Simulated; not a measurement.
Crystal: SiO2.

```
CELL_PARAMETERS angstrom
4.23317 0.00000 0.00000
0.00000 4.23317 0.00000
0.00000 0.00000 2.69349
ATOMIC_POSITIONS crystal
Si 0.00000 0.00000 0.00000
Si 0.50000 0.50000 0.50000
O 0.80684 0.19316 0.50000
O 0.30684 0.30684 0.00000
O 0.19316 0.80684 0.50000
O 0.69316 0.69316 0.00000
```

The cell comes from a database or a generator and needn't be the stable form of this composition.

Base run:

```yaml
Program: an electronic-structure code
Functional: r2SCAN
Potentials_or_basis: all-electron LAPW, scalar-relativistic
Cutoff: 412 eV (chosen from the basis error)
Basis_error_allowed: 0.002 eV/atom
k_mesh: 6 × 6 × 10
Occupations: fermi-dirac, width 0.05 eV
Spin: no spin polarisation
```

Its results: band gap on the k mesh 5.98 eV, direct; pressure -9.6 GPa; largest force 0.118 eV/Å.

**Question.** The run is repeated on the same cell with these changes: functional from r2SCAN to LDA. What comes out?

**Answer.** Band gap on the k mesh 5.02 eV, direct; pressure -13.9 GPa; largest force 0.137 eV/Å.

r2SCAN gives the wider gap, since meta-GGAs in the generalised Kohn-Sham scheme recover part of the derivative discontinuity.

Wall times with 6 atoms in the input: LDA band structure, 14 s; r2SCAN band structure, 15 s. They ran on 4 threads of AMD EPYC 7R43 (Zen 3). This isn't a like-for-like benchmark. The hosts were shared, and the program was a development build.
